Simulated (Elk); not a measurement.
# PbSe (Clausthalite) (Fm-3m) in Elk: settings compared

One crystal, PbSe (Clausthalite), is run at these levels: TB-mBJ, PBE; tasks: band structure.

All numbers are computed with Elk 11.2.3 (patched build); they aren't measurements. Logs are shortened: lines on timing, memory, paths and dates and some standing lists are left out, and cuts for length are marked.

**The experiment to reproduce.**

From a printed reference work, monograph, for a bulk crystal of PbSe: band gap 0.28 eV (direct) at 300 K; band gap 0.15 eV (direct) at 4.2 K.

The results are compared with them further down.

### Step 1. The crystal as given

Symmetry: Fm-3m, No. 225, cubic system. The conventional cell has a = 6.121 Å, b = 6.121 Å, c = 6.121 Å, α = 90.00°, β = 90.00°, γ = 90.00°. Pb (site symmetry m-3m) has 6 Se at 3.06 Å as nearest neighbours. Around Se (site symmetry m-3m) lie 6 Pb at 3.06 Å.

### Step 2. Band structure, TB-mBJ

File elk.in:

```
tasks
  0
  21
  33
  43
  53

xctype
  100 208 12

rgkmax
  8.0

gmaxvr
  14.0

lmaxapw
  9

lmaxo
  8

nrmtscf
  1.5

nempty
  8

epsengy
  1e-05

maxscl
  80

stype
  3

swidth
  0.001837466

metagga
  .true.

plot1d
  10 80
  0.0 0.0 0.0
  0.5 0.0 0.5
  0.5 0.25 0.75
  0.375 0.375 0.75
  0.0 0.0 0.0
  0.5 0.5 0.5
  0.625 0.25 0.625
  0.5 0.25 0.75
  0.5 0.5 0.5
  0.375 0.375 0.75

plot3d
  0 0 0
  1 0 0
  0 1 0
  0 0 1
  22 22 22

tshift
  .false.

sppath
  './'

avec
  0.00000000000 5.78379026334 5.78379026334
  5.78379026334 0.00000000000 5.78379026334
  5.78379026334 5.78379026334 0.00000000000

atoms
  2
  'Pb.in'
  1
  0.0000000000 0.0000000000 0.0000000000   0.000 0.000 0.000
  'Se.in'
  1
  0.5000000000 0.5000000000 0.5000000000   0.000 0.000 0.000

ngridk
  8 8 8
```

File Pb.in:

```
 'Pb'                                       : spsymb
 'lead'                                     : spname
  -82.0000                                  : spzn
   377702.4943                              : spmass
  0.220863E-06    2.8000    53.2955    700    : rminsp, rmt, rmaxsp, nrmt
  24                                        : nstsp
   1   0   1   2.00000  T                   : nsp, lsp, ksp, occsp, spcore
   2   0   1   2.00000  T
   2   1   1   2.00000  T
   2   1   2   4.00000  T
   3   0   1   2.00000  T
   3   1   1   2.00000  T
   3   1   2   4.00000  T
   3   2   2   4.00000  T
   3   2   3   6.00000  T
   4   0   1   2.00000  T
   4   1   1   2.00000  T
   4   1   2   4.00000  T
   4   2   2   4.00000  T
   4   2   3   6.00000  T
   4   3   3   6.00000  T
   4   3   4   8.00000  T
   5   0   1   2.00000  T
   5   1   1   2.00000  T
   5   1   2   4.00000  T
   5   2   2   4.00000  F
   5   2   3   6.00000  F
   6   0   1   2.00000  F
   6   1   1   1.00000  F
   6   1   2   1.00000  F
   1                                        : apword
    0.1500   0  F                           : apwe0, apwdm, apwve
   0                                        : nlx
   5                                        : nlorb
   0   2                                    : lorbl, lorbord
    0.1500   0  F                           : lorbe0, lorbdm, lorbve
    0.1500   1  F
   1   2                                    : lorbl, lorbord
    0.1500   0  F                           : lorbe0, lorbdm, lorbve
    0.1500   1  F
   2   2                                    : lorbl, lorbord
    0.1500   0  F                           : lorbe0, lorbdm, lorbve
    0.1500   1  F
   2   2                                    : lorbl, lorbord
    0.1500   0  F                           : lorbe0, lorbdm, lorbve
   -0.7322   0  T
   0   2                                    : lorbl, lorbord
    0.1500   0  F                           : lorbe0, lorbdm, lorbve
   -0.4439   0  T
```

File Se.in:

```
 'Se'                                       : spsymb
 'selenium'                                 : spname
  -34.0000                                  : spzn
   143935.2749                              : spmass
  0.342997E-06    2.4000    37.1314    500    : rminsp, rmt, rmaxsp, nrmt
  12                                        : nstsp
   1   0   1   2.00000  T                   : nsp, lsp, ksp, occsp, spcore
   2   0   1   2.00000  T
   2   1   1   2.00000  T
   2   1   2   4.00000  T
   3   0   1   2.00000  T
   3   1   1   2.00000  T
   3   1   2   4.00000  T
   3   2   2   4.00000  F
   3   2   3   6.00000  F
   4   0   1   2.00000  F
   4   1   1   2.00000  F
   4   1   2   2.00000  F
   1                                        : apword
    0.1500   0  F                           : apwe0, apwdm, apwve
   0                                        : nlx
   5                                        : nlorb
   0   2                                    : lorbl, lorbord
    0.1500   0  F                           : lorbe0, lorbdm, lorbve
    0.1500   1  F
   1   2                                    : lorbl, lorbord
    0.1500   0  F                           : lorbe0, lorbdm, lorbve
    0.1500   1  F
   2   2                                    : lorbl, lorbord
    0.1500   0  F                           : lorbe0, lorbdm, lorbve
    0.1500   1  F
   2   2                                    : lorbl, lorbord
    0.1500   0  F                           : lorbe0, lorbdm, lorbve
   -1.9444   0  T
   0   2                                    : lorbl, lorbord
    0.1500   0  F                           : lorbe0, lorbdm, lorbve
   -0.6402   0  T
```

Potentials or basis: APW+lo.

Run with:

```sh
$ OMP_NUM_THREADS=4 elk
```

INFO.OUT:

```text
┌─────────────────────────┐
│ Elk code version 11.2.3 │
└─────────────────────────┘

All units are atomic (Hartree, Bohr, etc.)

┌─────────────────────────────────────────────────┐
│ Ground-state run starting from atomic densities │
└─────────────────────────────────────────────────┘

Lattice vectors :
   0.000000000       5.783790263       5.783790263
   5.783790263       0.000000000       5.783790263
   5.783790263       5.783790263       0.000000000

Reciprocal lattice vectors :
 -0.5431719531      0.5431719531      0.5431719531
  0.5431719531     -0.5431719531      0.5431719531
  0.5431719531      0.5431719531     -0.5431719531

Unit cell volume      :    386.9613621
Brillouin zone volume :   0.6410206230

Muffin-tin inner radius fraction :   0.1000000000E-01

Nuclei treated as point charges

Species : 1 (Pb)
 parameters loaded from : Pb.in
 name : lead
 nuclear charge    :   -82.00000000
 electronic charge :    82.00000000
 atomic mass :    377702.4943
 muffin-tin radius :    2.800000000
 number of radial points in muffin-tin :   2097
 inner part over the whole radius :   0.9973781724E-02
 number on inner part of muffin-tin    :   1389
 approximate nuclear radius :   0.1047603524E-03
 number of mesh points to nuclear radius :    531
 atomic positions (lattice), magnetic fields (Cartesian) :
  1 :   0.00000000  0.00000000  0.00000000    0.00000000  0.00000000  0.00000000

Species : 2 (Se)
 parameters loaded from : Se.in
 name : selenium
 nuclear charge    :   -34.00000000
 electronic charge :    34.00000000
 atomic mass :    143935.2749
 muffin-tin radius :    2.400000000
 number of radial points in muffin-tin :   1497
 inner part over the whole radius :   0.9983131098E-02
 number on inner part of muffin-tin    :    986
 approximate nuclear radius :   0.7785908700E-04
 number of mesh points to nuclear radius :    351
 atomic positions (lattice), magnetic fields (Cartesian) :
  1 :   0.50000000  0.50000000  0.50000000    0.00000000  0.00000000  0.00000000

Total number of atoms per unit cell :    2
Total muffin-tin volume :    149.8581584
 ratio of muffin-tin to unit cell volume :   0.3872690481

Spin treatment :
 spin-unpolarised

Number of Bravais lattice symmetries :   48
Number of crystal symmetries         :   48
Crystal has inversion symmetry
Real symmetric eigensolver will be used

k-point grid :      8     8     8
k-point offset :    0.000000000       0.000000000       0.000000000
k-point set is reduced with full crystal symmetry group
Total number of k-points :       29

Muffin-tin radius times maximum |G+k| :    8.000000000
 using average radius
Maximum |G+k| for APW functions       :    3.076923077
Maximum (1/2)|G+k|²                   :    4.733727811
Maximum |G| for potential and density :    16.00000000
Constant for pseudocharge density :   11
 order of it for each species :   18  18
 order of it for pair densities of each species (exact exchange by exxq0 0: 20) :   15  11
Radial integration step length :    1

G-vector grid sizes :     42    42    42
Number of G-vectors :    26717

Maximum angular momentum used for
 APW functions            :    9
 outer part of muffin-tin :    8
 inner part of muffin-tin :    2

Total nuclear charge    :   -116.0000000
Total core charge       :    86.00000000
Total valence charge    :    30.00000000
Total excess charge     :    0.000000000
Total electronic charge :    116.0000000

Effective Wigner radius, rₛ :   0.9269159062

Number of empty states         :     16
Total number of valence states :     32
Total number of core states    :     86

Third-order local-orbitals added for an l without core states : T
Total number of local-orbitals :     35

Using Libxc version 7.0.0
Exchange-correlation functional :    100   208    12
 mgga_x_tb09; lda_c_pw
 gradient requirement :    6
 meta-GGA
 potential-only functional

Smearing type :    3
[... 16 lines left out ...]

Energies :
 Fermi                       :    -0.49510334835047
 sum of occupied eigenvalues :     -14916.825482813
 electron kinetic            :      27530.447078034
 core electron kinetic       :      27087.696803975
 Coulomb                     :     -50390.148767912
 Coulomb potential           :     -40803.796950422
 nuclear-nuclear             :     -1824.2822521364
 electron-nuclear            :     -56353.764397535
 Madelung                    :     -29988.250292701
 xc potential                :     -1643.4756104246
 exchange                    :      0.0000000000000
 correlation                 :      0.0000000000000
 electron entropic           :    -0.44315045668924E-11
 total energy                :     -22859.701689878

Density of states at Fermi energy :   0.5442351753E-07
 (states/Hartree/unit cell)

Estimated indirect band gap :   0.1627029074
 from k-point 5 to k-point 5
Estimated direct band gap   :   0.1627029074
 at k-point 5

Charges :
 core                        :    86.00000000
 valence                     :    30.00000000
 interstitial                :    1.208543717
 muffin-tins (core leakage)
  species : 1 (Pb)
   atom 1                    :    80.09278346     (  0.2304431721E-03)
  species : 2 (Se)
   atom 1                    :    34.69867282     (  0.1140331925E-04)
 total in muffin-tins        :    114.7914563
 total calculated charge     :    115.9997049
 total charge                :    116.0000000
 error                       :   0.2950785694E-03

Tran-Blaha '09 constant c :    1.471673947

┌─────────────────┐
│ Loop number : 2 │
└─────────────────┘

Energies :
 Fermi                       :    -0.48485343825071
 sum of occupied eigenvalues :     -14908.205647395
 electron kinetic            :      27259.113706994
 core electron kinetic       :      26839.772662742
 Coulomb                     :     -50380.679313479
 Coulomb potential           :     -40801.572258767
 nuclear-nuclear             :     -1824.2822521364
 electron-nuclear            :     -56337.010088682
 Madelung                    :     -29979.893184095
 xc potential                :     -1365.7470956215
 exchange                    :      0.0000000000000
 correlation                 :      0.0000000000000
 electron entropic           :    -0.44193061850784E-11
 total energy                :     -23121.565606485

Density of states at Fermi energy :   0.5442200134E-07
 (states/Hartree/unit cell)

Estimated indirect band gap :   0.1600354190
 from k-point 5 to k-point 5
Estimated direct band gap   :   0.1600354190
 at k-point 5

Charges :
 core                        :    86.00000000
 valence                     :    30.00000000
 interstitial                :    1.237546481
 muffin-tins (core leakage)
  species : 1 (Pb)
   atom 1                    :    80.09960486     (  0.2373759933E-03)
  species : 2 (Se)
   atom 1                    :    34.66284866     (  0.1173484500E-04)
 total in muffin-tins        :    114.7624535
 total calculated charge     :    115.9996971
 total charge                :    116.0000000
 error                       :   0.3029285788E-03

Tran-Blaha '09 constant c :    1.466710631

RMS change in Kohn-Sham potential (target) :    2349.707977     (   1000000.000    )
Absolute change in total energy (target)   :    261.8639166     (  0.1000000000E-05)

[... 42 loops left out; their totals and residuals stand in TOTENERGY.OUT and RMSDVS.OUT ...]

┌──────────────────┐
│ Loop number : 45 │
└──────────────────┘

Energies :
 Fermi                       :     0.21854137030726
 sum of occupied eigenvalues :     -14375.210251788
 electron kinetic            :      26878.395411286
 core electron kinetic       :      26542.380966291
 Coulomb                     :     -49758.549601534
 Coulomb potential           :     -40602.115985408
 nuclear-nuclear             :     -1824.2822521364
 electron-nuclear            :     -55294.212466470
 Madelung                    :     -29457.491608830
 xc potential                :     -651.48967766640
 exchange                    :      0.0000000000000
 correlation                 :      0.0000000000000
 electron entropic           :    -0.12396120908839E-06
 total energy                :     -22880.154190372

Density of states at Fermi energy :   0.3912360735E-02
 (states/Hartree/unit cell)

Estimated indirect band gap :   0.3078606825E-01
 from k-point 5 to k-point 5
Estimated direct band gap   :   0.3078606825E-01
 at k-point 5

Charges :
 core                        :    86.00000000
 valence                     :    30.00000000
 interstitial                :    3.299193416
 muffin-tins (core leakage)
  species : 1 (Pb)
   atom 1                    :    80.15178539     (  0.1116863232E-02)
  species : 2 (Se)
   atom 1                    :    32.54902120     (  0.5306532702E-04)
 total in muffin-tins        :    112.7008066
 total calculated charge     :    115.9987575
 total charge                :    116.0000000
 error                       :   0.1242497078E-02

Tran-Blaha '09 constant c :    1.239703316

RMS change in Kohn-Sham potential (target) :   0.1040572762E-01 (   1000000.000    )
Absolute change in total energy (target)   :   0.9617979231E-06 (  0.1000000000E-05)

Convergence targets achieved

┌──────────────────┐
│ Loop number : 46 │
└──────────────────┘

Energies :
 Fermi                       :     0.21854138375210
 sum of occupied eigenvalues :     -14375.210247222
 electron kinetic            :      26878.395400066
 core electron kinetic       :      26542.380955237
 Coulomb                     :     -49758.549593828
 Coulomb potential           :     -40602.115978071
 nuclear-nuclear             :     -1824.2822521364
 electron-nuclear            :     -55294.212458466
 Madelung                    :     -29457.491604793
 xc potential                :     -651.48966921761
 exchange                    :      0.0000000000000
 correlation                 :      0.0000000000000
 electron entropic           :    -0.12396106652212E-06
 total energy                :     -22880.154193886

Density of states at Fermi energy :   0.3912355699E-02
 (states/Hartree/unit cell)

Estimated indirect band gap :   0.3078607298E-01
 from k-point 5 to k-point 5
Estimated direct band gap   :   0.3078607298E-01
 at k-point 5

Charges :
 core                        :    86.00000000
 valence                     :    30.00000000
 interstitial                :    3.299193426
 muffin-tins (core leakage)
  species : 1 (Pb)
   atom 1                    :    80.15178537     (  0.1116863229E-02)
  species : 2 (Se)
   atom 1                    :    32.54902121     (  0.5306532634E-04)
 total in muffin-tins        :    112.7008066
 total calculated charge     :    115.9987575
 total charge                :    116.0000000
 error                       :   0.1242497080E-02

Tran-Blaha '09 constant c :    1.239703322

┌──────────────────────────────┐
│ Self-consistent loop stopped │
└──────────────────────────────┘

Warning : core states of species 1 leak from the muffin-tin :   0.1116863229E-02

Wrote STATE.OUT
```

It took 3.2 min on 4 threads of Arm Neoverse V1, shared host; peak memory 0.34 GiB.

What came out:

| Property | Result |
| --- | --- |
| Band gap on the k mesh | 0.84 eV, direct |
| Band gap along the path | 0.84 eV, direct |

Levels at the corners of the path, in eV from the valence-band top:
```
point  band 11  band 12  band 13  band 14  band 15  band 16  band 17  band 18  band 19  band 20
    Γ   -13.52    -5.90    -2.06    -2.06    -2.06     5.09     5.09     5.09     6.65     6.65
    X   -12.13    -7.06    -4.93    -3.31    -3.31     4.08     5.97     5.97     6.46    10.99
    W   -12.10    -7.74    -4.22    -4.22    -0.95     2.26     5.28     5.28     8.08     8.08
    K   -12.14    -7.77    -4.54    -2.83    -2.37     3.71     4.23     5.80     6.20    10.27
    Γ   -13.52    -5.90    -2.06    -2.06    -2.06     5.09     5.09     5.09     6.65     6.65
    L   -12.48    -8.57    -1.69    -1.69     0.00     0.84     1.97     1.97     9.26    10.22
    U   -12.14    -7.77    -4.54    -2.83    -2.37     3.71     4.23     5.80     6.20    10.27
    W   -12.10    -7.74    -4.22    -4.22    -0.95     2.26     5.28     5.28     8.08     8.08
    L   -12.48    -8.57    -1.69    -1.69     0.00     0.84     1.97     1.97     9.26    10.22
    K   -12.14    -7.77    -4.54    -2.83    -2.37     3.71     4.23     5.80     6.20    10.27
```

Caveat: this is a model potential without an energy functional, so only levels have meaning; spin-orbit coupling is left out, which as a rule narrows the gap of such compounds by several tenths of an eV; some core charge leaks from the spheres.

### Step 3. Band structure, TB-mBJ, spin-orbit coupling, no magnetisation

elk.in, as its differences from that of step 2:

```diff
@@ -3,5 +3,2 @@
   21
-  33
-  43
-  53
 
@@ -26,3 +23,3 @@
 nempty
-  8
+  12
 
@@ -39,2 +36,8 @@
   0.001837466
+
+spinorb
+  .true.
+
+cmagz
+  .true.
 
@@ -55,12 +58,2 @@
   0.375 0.375 0.75
-
-plot3d
-  0 0 0
-  1 0 0
-  0 1 0
-  0 0 1
-  22 22 22
-
-tshift
-  .false.
```

Pb.in is that of step 2.

Se.in is that of step 2.

Potentials or basis: APW+lo.

Run with:

```sh
$ OMP_NUM_THREADS=4 elk
```

Wall time 14 min (4 threads of Arm Neoverse V1, shared host); peak memory 0.98 GiB.

Results (log left out):

```
Band gap on the k mesh  : 0.45 eV, direct
Band gap along the path : 0.45 eV, direct
```

Levels at the corners of the path, in eV from the valence-band top:
```tsv
point	band 26	band 27	band 28	band 29	band 30	band 31	band 32	band 33	band 34	band 35
Γ	-2.45	-1.91	-1.91	-1.91	-1.91	3.74	3.74	5.77	5.77	5.77
X	-4.96	-3.54	-3.54	-3.14	-3.14	4.09	4.09	5.13	5.13	6.57
W	-4.33	-4.18	-4.18	-0.97	-0.97	2.12	2.12	5.20	5.20	5.37
K	-4.58	-2.92	-2.92	-2.34	-2.34	3.40	3.40	4.38	4.38	5.78
Γ	-2.45	-1.91	-1.91	-1.91	-1.91	3.74	3.74	5.77	5.77	5.77
L	-1.81	-1.61	-1.61	0.00	0.00	0.45	0.45	1.77	1.77	2.47
U	-4.58	-2.92	-2.92	-2.34	-2.34	3.40	3.40	4.38	4.38	5.78
W	-4.33	-4.18	-4.18	-0.97	-0.97	2.12	2.12	5.20	5.20	5.37
L	-1.81	-1.61	-1.61	0.00	0.00	0.45	0.45	1.77	1.77	2.47
K	-4.58	-2.92	-2.92	-2.34	-2.34	3.40	3.40	4.38	4.38	5.78
```

Caveat: this is a model potential without an energy functional, so only levels have meaning; spin-orbit coupling enters by a second variation, which tends to give splittings of heavy p shells too low and no reliable volumes; some core charge leaks from the spheres.

(Continued in part 2 of 2.)
